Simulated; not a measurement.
A RbZn4As3 cell: a random packing after short dynamics, relaxed.

```
CELL_PARAMETERS angstrom
9.30081 0.00921 0.12431
-0.00528 7.59837 0.18837
0.15608 0.20034 8.52777
ATOMIC_POSITIONS crystal
Rb 0.66713 0.69003 0.07847
Rb 0.32335 0.91508 0.80987
Rb 0.27533 0.99754 0.30771
Zn 0.72450 0.55505 0.51388
Zn 0.09727 0.56514 0.62638
Zn 0.95587 0.36069 0.19032
Zn 0.94116 0.29255 0.49110
Zn 0.67494 0.24288 0.37332
Zn 0.96482 0.95494 0.60560
Zn 0.97776 0.75113 0.38833
Zn 0.25404 0.46041 0.06368
Zn 0.17290 0.45407 0.36481
Zn 0.03644 0.23154 0.77299
Zn 0.40161 0.53074 0.55821
Zn 0.97854 0.73124 0.84266
As 0.82715 0.45129 0.76102
As 0.55355 0.79058 0.48131
As 0.70103 0.01826 0.61636
As 0.05138 0.67908 0.11684
As 0.63132 0.22423 0.84976
As 0.75819 0.12454 0.09602
As 0.28266 0.38898 0.78943
As 0.43540 0.41275 0.28754
As 0.01594 0.08889 0.04055
```

Computed with an electronic-structure code, DFT PBE, scalar-relativistic, plane waves, PAW.

Settings: cutoff 420 eV, Γ-centred mesh 3×3×3 on the computed 24-atom cell, Gaussian smearing of 0.10 eV; no spin polarisation.

Question: Describe its local order.

Answer: Counting as bonded all pairs within 1.2 times the summed covalent radii:

```tsv
atom → neighbour	mean count	mean length (Å)	spread (Å)
As → As	1.11	2.55	0.07
As → Rb	1.78	3.64	0.19
As → Zn	2.78	2.57	0.12
Rb → As	5.33	3.64	0.19
Rb → Rb	2.67	4.43	0.18
Rb → Zn	4.67	3.75	0.20
Zn → As	2.08	2.57	0.12
Zn → Rb	1.17	3.75	0.20
Zn → Zn	3.33	2.70	0.12
```

Angles between all pairs of such bonds at an atom (mean ± spread): 102 ± 29° at As, 94 ± 35° at Rb, 100 ± 32° at Zn.

Question: Does it have a gap?

Answer: It has no gap on the mesh. Levels at Γ next to the Fermi level (eV from it): -1.53, -1.32, -1.04, -0.85, -0.61, -0.34, 0.06, 0.14, 0.27, 0.52, 0.79, 1.16.

The final mesh leaves forces up to 0.37 eV/Å and stresses up to 0.7 GPa: the relaxation ran on a coarser mesh, so the cell's shape, its bonds and its energy belong partly to that mesh.

The relaxation stopped before its thresholds.

The k mesh is coarse.

Cost: 2 runs of about 32 core-minutes in all (earlier runs that led there not counted), on Arm Neoverse V1 (shared hosts).